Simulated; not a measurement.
# BeTe (F-43m): settings compared

Aim: see how the results for BeTe move with the level of theory and the settings. Levels: SVWN5, PBE. Tasks: band structure, single point, equation of state.

All numbers are computed with an electronic-structure code; they aren't measurements. Logs are shortened: lines on timing, memory, paths and dates and some standing lists are left out, and cuts for length are marked.

## 1. The crystal as given

The structure is cubic, space group F-43m (No. 216). The conventional cell has a = 5.540 Å, b = 5.540 Å, c = 5.540 Å, α = 90.00°, β = 90.00°, γ = 90.00°. Te (site symmetry -43m) is surrounded by 4 Be at 2.40 Å. Be (site symmetry -43m) has 4 Te at 2.40 Å as nearest neighbours.

## 2. Band structure, SVWN5

File input.yaml:

```yaml
crystal:
  lattice:
    - [0.0, 2.77, 2.77]
    - [2.77, 0.0, 2.77]
    - [2.77, 2.77, 0.0]
  atoms:
    - { symbol: Te, position: [0.75, 0.75, 0.75] }
    - { symbol: Be, position: [0.0, 0.0, 0.0] }
hamiltonian:
  xc: { exchange: slater, correlation: vwn5 }
  pseudopotentials: { kind: paw }
kpoints:
  mp_grid: { grid: [8, 8, 8] }
  band_path:
    path:
      - [[0.0, 0.0, 0.0], [0.5, 0.0, 0.5], [0.5, 0.25, 0.75], [0.375, 0.375, 0.75], [0.0, 0.0, 0.0], [0.5, 0.5, 0.5], [0.625, 0.25, 0.625], [0.5, 0.25, 0.75], [0.5, 0.5, 0.5], [0.375, 0.375, 0.75]]
      - [[0.625, 0.25, 0.625], [0.5, 0.0, 0.5]]
    npoints: 14
scf:
  occupations: { method: fermi_dirac, width: 0.05 }
  n_extra_bands: 6
output:
  forces: true
  stress: true
  eigenvalues: true
  fatbands: true
  write_density: true
  write_potential: true
  elf: true
  volumetric_format: npy
```

Potentials or basis: built-in PAW.

Started as:

```
$ dft run input.yaml --threads 2 --pin off --max-ram 5120MiB --backend cpu --events-out ev --progress --plain --runs-dir out
```

Output:

```text
Warning: RAYON_NUM_THREADS=2 ignored (pool sized by the plan → 2); use --threads N
scf.n_extra_bands = 6 over 9 filled bands (N_el = 18.0): the run solves 15 bands
Engine: dft, aarch64-unknown-linux-gnu
Pseudopotentials: kind: paw
Pseudopotential: Te, paw, valence charge 16, recommended cutoff 420 eV (normal), Te.paw
Pseudopotential: Be, paw, valence charge 2, recommended cutoff 420 eV (normal), Be.paw
Functional definition: unnamed
  exchange = slater_x
  correlation = vwn5_c
Crystal: 2 atoms, lattice volume = 42.508 Å³
Basis set: ecut = 420 eV, 869 PW (Γ)
Bands: 15, of which v1, the nominal top of the filled ones, is band 9 counted from 1 (8 counted from 0)
Symmetry: 24 space group operations
Space group: F-43m (ITA 216), of the structure as read, at distance tolerance 3.5e-5 Å
k-points: 29 of 512 (time reversal used)
Non-local potential: Te, projectors of the file, l = 0: 2, l = 1: 2, l = 2: 2, l = 3: 2
Non-local potential: Be, projectors of the file, l = 0: 2, l = 1: 2, l = 2: 1
PAW form: soft (Blöchl's): semilocal exchange-correlation on the pseudo side does not see the compensation charge
PAW frozen core: Te, regenerated for the run's functional, and the local potential with it (the file was generated under x = pbe(κ = 0.804, μ = 0.2195149727645171), c = pbe(β = 0.06672455060314922))
PAW frozen core: Be, regenerated for the run's functional, and the local potential with it (the file was generated under x = pbe(κ = 0.804, μ = 0.2195149727645171), c = pbe(β = 0.06672455060314922))
PAW one-centre angular grid: Te, 590 points (default); XC on 64 Gauss nodes
PAW one-centre angular grid: Be, 110 points (default); XC on 64 Gauss nodes
Initial density: superposition of atomic densities (neutral atoms: chi_scale 0, normalization atom), corrected by the library's trained network
Initial wavefunctions: pseudopotential atomic-orbital guess
Functional: x = slater, c = vwn5
SCF iter   1: F=—  HF=-6916.757036 eV  |F-HF|=—  |Δ(HF+E_count)|=         —  Δρ=4.83e-3  dr2=7.76e-3  ethr=1.77e-3  ⟨swp⟩=6.4  Hψ=2718  notcnv=0  defer=3
preconditioner: auto → none  [insulator: Δε(μ)=1.804 eV  Ē_g=12.172 eV  σ=0.050 eV  W_gap=1.00  n_scr=14 (ndim 8)  ℏωp=16.1 eV  f_vac=0.007  D(μ)=0.00/eV (n_scr^D=0)  ε∞_Penn≈2.8]
SCF iter   2: F=—  HF=-6916.754477 eV  |F-HF|=—  |Δ(HF+E_count)|=   2.56e-3  Δρ=2.00e-3  dr2=6.52e-4  ethr=4.31e-5  ⟨swp⟩=1.7  Hψ=725  notcnv=0  defer=18
SCF iter   3: F=—  HF=-6916.754166 eV  |F-HF|=—  |Δ(HF+E_count)|=   3.11e-4  Δρ=7.67e-4  dr2=1.09e-4  ethr=3.62e-6  ⟨swp⟩=2.1  Hψ=644  notcnv=0  defer=18
SCF iter   4: F=—  HF=-6916.754154 eV  |F-HF|=—  |Δ(HF+E_count)|=   1.18e-5  Δρ=1.20e-4  dr2=3.77e-6  ethr=6.03e-7  ⟨swp⟩=1.9  Hψ=479  notcnv=0  defer=18
SCF iter   5: F=—  HF=-6916.754152 eV  |F-HF|=—  |Δ(HF+E_count)|=   1.96e-6  Δρ=1.35e-5  dr2=7.08e-8  ethr=2.10e-8  ⟨swp⟩=2.2  Hψ=651  notcnv=0  defer=18
SCF iter   6: F=-6916.754152 eV  HF=-6916.754152 eV  |F-HF|=1.18e-11  |Δ(HF+E_count)|=   7.65e-9  Δρ=9.37e-7  dr2=2.09e-10  ethr=3.94e-10  ⟨swp⟩=10.1  Hψ=2720  notcnv=0
SCF 1 converged in 6 iterations: F = -6916.754152 eV  dr2 = 2.09e-10
NSCF: frozen V_eff on 142 k-points
SCF converged after 6 iterations
Free energy (F): -6916.754152 eV
Harris-Foulkes:  -6916.754152 eV  (|F-HF|=1.18e-11)
Internal energy: -6916.754152 eV  (E = F + TS)
E sigma→0 (E₀):  -6916.754152 eV
Fermi energy:    8.705718 eV
--- Per-component energies (eV) ---
  E_band       = -262.232665
  E_kinetic    = 202.500137
  E_local      = -1335.434858  (includes V_loc(G=0)·N_el)
  E_nonlocal   = -299.215210
  E_hartree    = 840.782546
  E_xc         = -143.520602
  E_vxc        = -125.857882  (∫ρ·V_xc dr)
  E_paw        = -4566.659501  (= ΣΔE_a)
  E_vpaw       = -385.790069  (= ΣTr[D̂ρ^β])
  E_aug_tail   = -0.000224  (compensation charges beyond the density's cutoff)
  E_ewald      = -1615.915793
  E_core_change = 0.709353  (= ΣΔE_core)
  E_smearing   = -0.000000  (= −TS)
  E_closure    = 0.000000  (closes the sum)
  Σ components = -6916.754152   (vs F -6916.754152, Δ=0.00e0)
--- Forces (eV/Å), atoms counted from 1 ---
  atom   1  Te    -0.00000000     0.00000000    -0.00000000
  atom   2  Be    -0.00000000    -0.00000000     0.00000000
  max |Σ_I F_I| component: 2.50e-16 eV/Å
--- Stress (GPa, compression-positive) ---
        0.461373       0.000000       0.000000
       -0.000000       0.461373       0.000000
       -0.000000       0.000000       0.461373
  P = ⅓ Tr σ = 0.4614 GPa (4.614 kbar)
--- Band table (eV; the first three rows and the last of 29) ---
  k-point 0: bands = ["-28.4165", "-28.4165", "-28.4165", "-28.3992", "-28.3992", "-4.8594", "7.8187", "7.8187", "7.8187", "11.3996", "11.3996", "11.3996", "11.8735", "16.0857", "18.4777"]
  k-point 1: bands = ["-28.4161", "-28.4158", "-28.4158", "-28.3991", "-28.3991", "-4.7029", "6.4374", "7.5634", "7.5634", "11.4031", "11.7661", "11.7661", "13.1498", "16.4833", "17.3194"]
  k-point 2: bands = ["-28.4152", "-28.4145", "-28.4145", "-28.3988", "-28.3988", "-4.2693", "4.3324", "7.0945", "7.0945", "11.2198", "12.3176", "12.3176", "15.0081", "16.8204", "17.0148"]
  k-point 28: bands = ["-28.4135", "-28.4129", "-28.4082", "-28.4002", "-28.3972", "-2.8510", "3.0908", "3.8539", "4.3695", "13.0693", "13.3089", "13.4249", "14.2529", "19.0106", "19.8256"]
```

Run time: 4.8 s. Hardware: 2 threads of Arm Neoverse V1, shared host; peak memory 0.32 GiB.

What came out:

| Property | Result |
| --- | --- |
| Free energy | -6916.7542 eV |
| Pressure | 0.5 GPa |
| Band gap on the k mesh | 1.77 eV, indirect (least direct gap 3.58 eV) |
| Band gap along the path | 1.77 eV, indirect (least direct gap 3.58 eV) |

Levels at the corners of the path, in eV from the valence-band top:
| point | band 5 | band 6 | band 7 | band 8 | band 9 | band 10 | band 11 | band 12 | band 13 | band 14 |
| --- | --- | --- | --- | --- | --- | --- | --- | --- | --- | --- |
| Γ | -36.22 | -12.68 | 0.00 | 0.00 | 0.00 | 3.58 | 3.58 | 3.58 | 4.05 | 8.27 |
| X | -36.21 | -10.71 | -5.33 | -2.82 | -2.82 | 1.77 | 2.62 | 9.97 | 9.97 | 11.65 |
| W | -36.22 | -10.67 | -4.73 | -3.96 | -3.45 | 5.25 | 5.49 | 5.61 | 6.43 | 11.19 |
| K | -36.22 | -10.73 | -4.94 | -4.16 | -2.38 | 2.59 | 5.28 | 8.05 | 8.37 | 9.32 |
| Γ | -36.22 | -12.68 | 0.00 | 0.00 | 0.00 | 3.58 | 3.58 | 3.58 | 4.05 | 8.27 |
| L | -36.22 | -11.23 | -5.84 | -1.21 | -1.21 | 3.20 | 4.58 | 4.58 | 7.66 | 10.98 |
| U | -36.22 | -10.73 | -4.94 | -4.16 | -2.38 | 2.59 | 5.28 | 8.05 | 8.37 | 9.32 |
| W | -36.22 | -10.67 | -4.73 | -3.96 | -3.45 | 5.25 | 5.49 | 5.61 | 6.43 | 11.19 |
| L | -36.22 | -11.23 | -5.84 | -1.21 | -1.21 | 3.20 | 4.58 | 4.58 | 7.66 | 10.98 |
| K | -36.22 | -10.73 | -4.94 | -4.16 | -2.38 | 2.59 | 5.28 | 8.05 | 8.37 | 9.32 |
| U | -36.22 | -10.73 | -4.94 | -4.16 | -2.38 | 2.59 | 5.28 | 8.05 | 8.37 | 9.32 |
| X | -36.21 | -10.71 | -5.33 | -2.82 | -2.82 | 1.77 | 2.62 | 9.97 | 9.97 | 11.65 |

Caveat: spin-orbit coupling is left out, which moves the levels of the heavy elements; the PAW data sets come from PBE, with cores solved anew for the run's functional, which leaves a small shift of forces and pressure.

## 3. Single point, PBE, 19.98 Å³/atom (volume scaled by 0.94)

File input.yaml:

```yaml
crystal:
  lattice:
    - [0.0, 2.7134535211, 2.7134535211]
    - [2.7134535211, 0.0, 2.7134535211]
    - [2.7134535211, 2.7134535211, 0.0]
  atoms:
    - { symbol: Te, position: [0.75, 0.75, 0.75] }
    - { symbol: Be, position: [0.0, 0.0, 0.0] }
hamiltonian:
  xc: pbe
  pseudopotentials: { kind: paw, core: small }
kpoints:
  mp_grid: { grid: [8, 8, 8] }
scf:
  occupations: { method: fermi_dirac, width: 0.05 }
output:
  forces: true
  stress: true
  eigenvalues: true
```

Potentials or basis: built-in PAW.

Started as:

```
$ dft run input.yaml --threads 2 --pin off --max-ram 5120MiB --backend cpu --events-out ev --progress --plain --runs-dir out
```

Wall time 1.1 s (2 threads of Arm Neoverse V1, shared host); peak memory 0.29 GiB.

It converged, with:

```yaml
Free_energy: -7073.3014 eV
Pressure: 9.3 GPa
Band_gap_on_the_k_mesh: 1.69 eV, indirect (least direct gap 3.52 eV)
```

Caveat: spin-orbit coupling is left out, which moves the levels of the heavy elements.

## 4. Single point, PBE, 20.40 Å³/atom (volume scaled by 0.96)

Changes to input.yaml since step 3:

```diff
@@ -2,5 +2,5 @@
   lattice:
-    - [0.0, 2.7134535211, 2.7134535211]
-    - [2.7134535211, 0.0, 2.7134535211]
-    - [2.7134535211, 2.7134535211, 0.0]
+    - [0.0, 2.7325629784, 2.7325629784]
+    - [2.7325629784, 0.0, 2.7325629784]
+    - [2.7325629784, 2.7325629784, 0.0]
   atoms:
@@ -19 +19,5 @@
   eigenvalues: true
+  write_density: true
+  write_potential: true
+  elf: true
+  volumetric_format: npy
```

Started as:

```
$ dft run input.yaml --threads 2 --pin off --max-ram 5120MiB --backend cpu --events-out ev --progress --plain --runs-dir out
```

Wall time 1.5 s (2 threads of Arm Neoverse V1, shared host); peak memory 0.3 GiB.

It converged, with:

```yaml
Free_energy: -7073.3460 eV
Pressure: 7.5 GPa
Band_gap_on_the_k_mesh: 1.75 eV, indirect (least direct gap 3.54 eV)
```

Caveat: spin-orbit coupling is left out, which moves the levels of the heavy elements.

## 5. Single point, PBE, 20.83 Å³/atom (volume scaled by 0.98)

File input.yaml:

```yaml
crystal:
  lattice:
    - [0.0, 2.7514088358, 2.7514088358]
    - [2.7514088358, 0.0, 2.7514088358]
    - [2.7514088358, 2.7514088358, 0.0]
  atoms:
    - { symbol: Te, position: [0.75, 0.75, 0.75] }
    - { symbol: Be, position: [0.0, 0.0, 0.0] }
hamiltonian:
  xc: pbe
  pseudopotentials: { kind: paw, core: small }
kpoints:
  mp_grid: { grid: [8, 8, 8] }
scf:
  occupations: { method: fermi_dirac, width: 0.05 }
output:
  forces: true
  stress: true
  eigenvalues: true
```

Started as:

```
$ dft run input.yaml --threads 2 --pin off --max-ram 5120MiB --backend cpu --events-out ev --progress --plain --runs-dir out
```

It took 1.1 s on 2 threads of Arm Neoverse V1, shared host; peak memory 0.29 GiB.

The run converged. Its results:

| Property | Result |
| --- | --- |
| Free energy | -7073.3813 eV |
| Pressure | 5.8 GPa |
| Band gap on the k mesh | 1.81 eV, indirect (least direct gap 3.57 eV) |

Caveat: spin-orbit coupling is left out, which moves the levels of the heavy elements.

## 6. Single point, PBE, 21.25 Å³/atom

Changes to input.yaml since step 5:

```diff
@@ -2,5 +2,5 @@
   lattice:
-    - [0.0, 2.7514088358, 2.7514088358]
-    - [2.7514088358, 0.0, 2.7514088358]
-    - [2.7514088358, 2.7514088358, 0.0]
+    - [0.0, 2.77, 2.77]
+    - [2.77, 0.0, 2.77]
+    - [2.77, 2.77, 0.0]
   atoms:
```

Potentials or basis: built-in PAW.

Started as:

```
$ dft run input.yaml --threads 2 --pin off --max-ram 5120MiB --backend cpu --events-out ev --progress --plain --runs-dir out
```

It took 1.1 s on 2 threads of Arm Neoverse V1, shared host; peak memory 0.3 GiB.

It converged, with:

```
Free energy            : -7073.4079 eV
Pressure               : 4.3 GPa
Band gap on the k mesh : 1.86 eV, indirect (least direct gap 3.59 eV)
```

Caveat: spin-orbit coupling is left out, which moves the levels of the heavy elements.

## 7. Single point, PBE, 21.68 Å³/atom (volume scaled by 1.02)

Changes to input.yaml since step 6:

```diff
@@ -2,5 +2,5 @@
   lattice:
-    - [0.0, 2.77, 2.77]
-    - [2.77, 0.0, 2.77]
-    - [2.77, 2.77, 0.0]
+    - [0.0, 2.7883449055, 2.7883449055]
+    - [2.7883449055, 0.0, 2.7883449055]
+    - [2.7883449055, 2.7883449055, 0.0]
   atoms:
```

Started as:

```
$ dft run input.yaml --threads 2 --pin off --max-ram 5120MiB --backend cpu --events-out ev --progress --plain --runs-dir out
```

Run time: 1.1 s. Hardware: 2 threads of Arm Neoverse V1, shared host; peak memory 0.3 GiB.

It converged, with:

| Property | Result |
| --- | --- |
| Free energy | -7073.4269 eV |
| Pressure | 2.9 GPa |
| Band gap on the k mesh | 1.91 eV, indirect (least direct gap 3.60 eV) |

Caveat: spin-orbit coupling is left out, which moves the levels of the heavy elements.

## 8. Single point, PBE, 22.10 Å³/atom (volume scaled by 1.04)

Changes to input.yaml since step 7:

```diff
@@ -2,5 +2,5 @@
   lattice:
-    - [0.0, 2.7883449055, 2.7883449055]
-    - [2.7883449055, 0.0, 2.7883449055]
-    - [2.7883449055, 2.7883449055, 0.0]
+    - [0.0, 2.8064515486, 2.8064515486]
+    - [2.8064515486, 0.0, 2.8064515486]
+    - [2.8064515486, 2.8064515486, 0.0]
   atoms:
```

Started as:

```
$ dft run input.yaml --threads 2 --pin off --max-ram 5120MiB --backend cpu --events-out ev --progress --plain --runs-dir out
```

Wall time 1.2 s (2 threads of Arm Neoverse V1, shared host); peak memory 0.3 GiB.

The run converged. Its results:

```
Free energy            : -7073.4388 eV
Pressure               : 1.6 GPa
Band gap on the k mesh : 1.96 eV, indirect (least direct gap 3.62 eV)
```

Caveat: spin-orbit coupling is left out, which moves the levels of the heavy elements.

## 9. Single point, PBE, 22.53 Å³/atom (volume scaled by 1.06)

Changes to input.yaml since step 8:

```diff
@@ -2,5 +2,5 @@
   lattice:
-    - [0.0, 2.8064515486, 2.8064515486]
-    - [2.8064515486, 0.0, 2.8064515486]
-    - [2.8064515486, 2.8064515486, 0.0]
+    - [0.0, 2.8243275181, 2.8243275181]
+    - [2.8243275181, 0.0, 2.8243275181]
+    - [2.8243275181, 2.8243275181, 0.0]
   atoms:
```

Potentials or basis: built-in PAW.

Started as:

```
$ dft run input.yaml --threads 2 --pin off --max-ram 5120MiB --backend cpu --events-out ev --progress --plain --runs-dir out
```

It took 1.2 s on 2 threads of Arm Neoverse V1, shared host; peak memory 0.3 GiB.

The run converged. Its results:

| Item | Value |
| --- | --- |
| Free energy | -7073.4443 eV |
| Pressure | 0.5 GPa |
| Band gap on the k mesh | 2.01 eV, indirect (least direct gap 3.64 eV) |

Caveat: spin-orbit coupling is left out, which moves the levels of the heavy elements.

## 10. Equation of state, PBE

Potentials or basis: built-in PAW small core.

This step only gathers the single runs of the series.

What came out:

| Item | Value |
| --- | --- |
| Equilibrium volume | 22.71 Å³/atom (rough: see the caveat) |
| Bulk modulus | 57 GPa (rough) |

Energy against volume, from the lowest point:
| volume (Å³/atom) | energy (meV/atom) |
| --- | --- |
| 19.979 | 71.41 |
| 20.404 | 49.11 |
| 20.829 | 31.50 |
| 21.254 | 18.16 |
| 21.679 | 8.68 |
| 22.104 | 2.74 |
| 22.529 | 0.00 |

Caveat: the minimum lies near or beyond the end of the volumes run. The run has no spin-orbit coupling, so splittings on Te are missing.
